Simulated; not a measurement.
How settings move the zone-centre phonons of WN2

The calculation used an electronic-structure code, DFT PBE+D3(BJ), scalar-relativistic, plane waves, PAW. Cutoff 420 eV, 12×12×12 k-points (Γ-centred), Gaussian smearing of 0.01 eV. No spin polarisation. Phonons by linear response, acoustic sum rule imposed.

Equilibrium structure at this level:
```
W N
1.0
     1.50298    0.86775    4.74043
    -1.50298    0.86775    4.74043
     0.00000   -1.73549    4.74043
W N
1 2
Direct
  0.00000 0.00000 0.00000
  0.26017 0.26017 0.26017
  0.73983 0.73983 0.73983
```

Spin–orbit coupling is left out, which matters for heavy elements.

At these settings the run gives the optical modes at Γ (cm⁻¹, by rank, not all listed, no LO field; i marks imaginary):
```csv
setting,mode 1,mode 3,mode 4,mode 6
reference run,338i,474,614,673
```

Q: One thing at a time is changed: cutoff 200 eV; XC grid level 3; at most 4 SCF iterations; occupations methfessel-paxton, width 0.2 eV; no empty bands; q mesh of 5 divisions under Fermi–Dirac smearing of 0.5 eV; finite displacements of 0.1 Å in the cell itself; cutoff 500 eV; k mesh shifted by half a step; k mesh 6×6×6. Some runs at doubtful settings were capped at 50 to 100 SCF iterations. What does each run give?

A:
```tsv
setting	mode 1	mode 3	mode 4	mode 6
cutoff 200 eV	277i	519	682	682
XC grid level 3	338i	474	614	673
at most 4 SCF iterations	not converged	–	–	–
occupations methfessel-paxton, width 0.2 eV	313i	475	608	673
no empty bands	input refused	–	–	–
q mesh of 5 divisions under Fermi–Dirac smearing of 0.5 eV	stopped with an error	–	–	–
finite displacements of 0.1 Å in the cell itself	336i	474	615	673
cutoff 500 eV	337i	474	614	673
k mesh shifted by half a step	338i	474	614	673
k mesh 6×6×6	587i	473	615	677
```
The reference run stands for the crystal at ordinary settings. Unsound on purpose: at most 4 SCF iterations; no empty bands; q mesh of 5 divisions under Fermi–Dirac smearing of 0.5 eV. Below the recommended cutoff: cutoff 200 eV. No effect at these digits: XC grid level 3; k mesh shifted by half a step.

Cost: 11 runs of about 23 core-minutes in all, on Arm Neoverse V1 (shared hosts).